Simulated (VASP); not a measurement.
A run of VASP 6.6.1 is set up as follows.

File INCAR:

```
PREC     = Accurate       # precision mode
ENCUT    = 520            # plane-wave cutoff, eV
EDIFF    = 1E-6           # SCF threshold, eV
ISMEAR   = -1             # smearing method
SIGMA    = 0.05           # smearing width, eV
LREAL    = F              # projectors in reciprocal space
LASPH    = T              # aspherical terms in the spheres
NELM     = 100            # most SCF steps
ALGO     = Normal         # electronic algorithm
ISIF     = 2              # what is computed and relaxed
LWAVE    = F              # write WAVECAR
LCHARG   = F              # write CHGCAR
METAGGA  = R2SCAN         # meta-GGA
LMIXTAU  = T
```

File KPOINTS:

```
regular mesh
0
Gamma
  5 5 2
```

File POSCAR:

```
HgI2
1.0
    2.3668000000     -3.7041500000      0.0000000000
    2.3668000000      3.7041500000      0.0000000000
    0.0000000000      0.0000000000     13.9430000000
Hg I
2 4
Direct
    0.3414000000      0.6586000000      0.5039000000
    0.6586000000      0.3414000000      0.0039000000
    0.5931000000      0.4069000000      0.3711000000
    0.4069000000      0.5931000000      0.8711000000
    0.0894000000      0.9106000000      0.6368000000
    0.9106000000      0.0894000000      0.1368000000
```

Contents of KPOINTS_OPT:

```
path GXSRAZGYX1A1TY,ZT
10
line-mode
reciprocal
 0.0000000000  0.0000000000  0.0000000000  G
 0.3520671527  0.3520671527  0.0000000000  X

 0.3520671527  0.3520671527  0.0000000000  X
 0.0000000000  0.5000000000  0.0000000000  S

 0.0000000000  0.5000000000  0.0000000000  S
 0.0000000000  0.5000000000  0.5000000000  R

 0.0000000000  0.5000000000  0.5000000000  R
 0.3520671527  0.3520671527  0.5000000000  A

 0.3520671527  0.3520671527  0.5000000000  A
 0.0000000000  0.0000000000  0.5000000000  Z

 0.0000000000  0.0000000000  0.5000000000  Z
 0.0000000000  0.0000000000  0.0000000000  G

 0.0000000000  0.0000000000  0.0000000000  G
-0.5000000000  0.5000000000  0.0000000000  Y

-0.5000000000  0.5000000000  0.0000000000  Y
-0.3520671527  0.6479328473  0.0000000000  X1

-0.3520671527  0.6479328473  0.0000000000  X1
-0.3520671527  0.6479328473  0.5000000000  A1

-0.3520671527  0.6479328473  0.5000000000  A1
-0.5000000000  0.5000000000  0.5000000000  T

-0.5000000000  0.5000000000  0.5000000000  T
-0.5000000000  0.5000000000  0.0000000000  Y

 0.0000000000  0.0000000000  0.5000000000  Z
-0.5000000000  0.5000000000  0.5000000000  T
```

Potentials or basis: VASP PAW PBE potentials, release 64 (Hg, I).

Run with:

```bash
$ cat potpaw_PBE.64/Hg/POTCAR potpaw_PBE.64/I/POTCAR > POTCAR
$ mpirun -np 1 vasp_std > vasp.out
```

What does it give for the band gap along the path?

2.31 eV, indirect (least direct gap 2.54 eV).

Estimate the largest force.

0.201 eV/Å.

Predict the band gap on the k mesh.

2.44 eV, indirect (least direct gap 2.60 eV).

What does it give for the pressure?

1.0 GPa.

Forces on the atoms (eV/Å):
```
Hg   0.000  0.006  0.006
Hg   0.000 -0.006  0.006
I    0.000 -0.148 -0.136
I    0.000  0.148 -0.136
I    0.000  0.124  0.130
I    0.000 -0.124  0.130
```

Caveat: the PAW data sets were made with another functional, which shifts forces and pressure a little; spin-orbit coupling is left out, which moves the levels of the heavy elements; the mesh misses the band edges, which the band path finds closer together. r2SCAN opens gaps a little over a GGA but as a rule still falls short of measured ones.

The r2SCAN band structure behind this (6 atoms in its input) took 28 min on one MPI rank of Intel Xeon Platinum 8488C (Sapphire Rapids). The host was shared, so the time is rough.
